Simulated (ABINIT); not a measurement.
Runs of ABINIT 10.8.3 (patched build) on SnSe2. The structure is trigonal, space group P-3m1 (No. 164). Conventional cell: a = 3.811 Å, b = 3.811 Å, c = 6.136 Å, α = 90.00°, β = 90.00°, γ = 120.00°. Around Sn (site symmetry -3m) lie 6 Se at 2.68 Å. Around Se (site symmetry 3m) lie 3 Sn at 2.68 Å. 

```tsv
task	level	potentials or basis	cell	k mesh	cutoff (eV)	fine-grid cutoff	cutoff smearing ecutsm (Ha)	optimiser	force threshold (eV/Å)	cell freedom (optcell)	gap on the mesh (eV)	pressure (GPa)	relaxed volume (Å³/atom)	largest force (eV/Å)
band structure	AM05	JTH PAW PBE v2.0	as given	8 × 8 × 5	707	1306.15 eV	-	-	-	-	(a)	2.6	-	0.51
band structure	rPW86PBE	JTH PAW PBE v2.0 sp	as given	8 × 8 × 5	408	816.342 eV	-	-	-	-	0.74	-	-	1.21
band structure	RPBE	JTH PAW PBE v2.0 sp	as given	8 × 8 × 5	408	816.342 eV	-	-	-	-	0.84	-	-	0.87
band structure	LDA	JTH PAW PBE v2.0	as given	8 × 8 × 5	707	1306.15 eV	-	-	-	-	0.67	0.7	-	0.50
band structure	PBEsol	JTH PAW PBE v2.0 sp	as given	8 × 8 × 5	408	816.342 eV	-	-	-	-	(c)	-	-	0.66
relaxation of cell and atoms	PBE	JTH PAW PBE v2.0	relaxed	5 × 5 × 3	599	1197.3 eV	0.5	BFGS	0.05	-	0.88	0.0	30.10	0.01
relaxation of cell and atoms	r2SCAN	JTH PAW PBE v2.0	relaxed	7 × 7 × 4	707	1306.15 eV	0.5	-	-	2	1.12	-	28.05	0.02
band structure	TB-mBJ	JTH PAW LDA v2.0	as given	6 × 6 × 4	707	1306.15 eV	-	-	-	-	1.35	-	-	-
single point	PBE	PseudoDojo NC SR PBE v0.4.1 standard	as given	6 × 6 × 4	1088	-	-	-	-	-	0.80	(d)	-	0.81
single point	LDA	JTH PAW LDA v2.0	as given	10 × 10 × 6	408	816.342 eV	-	-	-	-	0.59	-	-	0.48
relaxation of cell and atoms	PBEsol	JTH PAW PBE v2.0	relaxed	8 × 8 × 5	599	1197.3 eV	0.5	-	-	2	0.59	0.0	(b)	-
single point	PBEsol	PseudoDojo NC SR PBEsol v0.4.1 standard	as given	6 × 6 × 4	1061	-	-	-	-	-	0.72	2.4	-	0.62
```

Alike in all rows: no spin polarisation; smearing fermi-dirac 0.05 eV.

Task: Fill in the values left out.

Result: (a) 0.78; (b) 26.02; (c) 0.71; (d) 5.6.

Caveats: spin-orbit coupling is left out, which moves the levels of the heavy elements; the PAW data sets were made with another functional, which shifts forces and pressure a little (some runs); this functional lacks dispersion, which binds the layers, so the pressure and a relaxed spacing across them are unreliable (some runs); an odd mesh through Γ misses points on the zone boundary, where band edges often lie (some runs); this set keeps more shells in the core, which shifts pressures and gaps (some runs); the volume moved by over 15 % (some runs); this functional lacks dispersion, which binds the layers, so the pressure and a relaxed spacing across them are unreliable, and here the layers came unbound (some runs).

A k mesh can miss the band edges, and the runs leave out spin-orbit coupling on Se, Sn.

Not every run made on this cell is shown here.

Cost: 12 timed runs behind this (inputs of 3 atoms) took 40 s to 14 min of wall time each (median 2.9 min), on 1 to 4 threads or MPI ranks of various AMD EPYC, Arm Neoverse and Intel Xeon processors. Of these: rPW86PBE band structure, 40 s on one thread; PBEsol band structure, 44 s on one thread; PBE single point, 55 s on 4 MPI ranks; AM05 band structure, 3.1 min on one thread; PBEsol cell relaxation, 6.3 min on one thread; r2SCAN cell relaxation, 14 min on 4 MPI ranks. Launch command of the longest: `mpirun --bind-to none -np 4 abinit run.abi > log 2>&1`. The times give a sense of scale, and aren't a controlled comparison. The hosts were shared, so the times are rough.
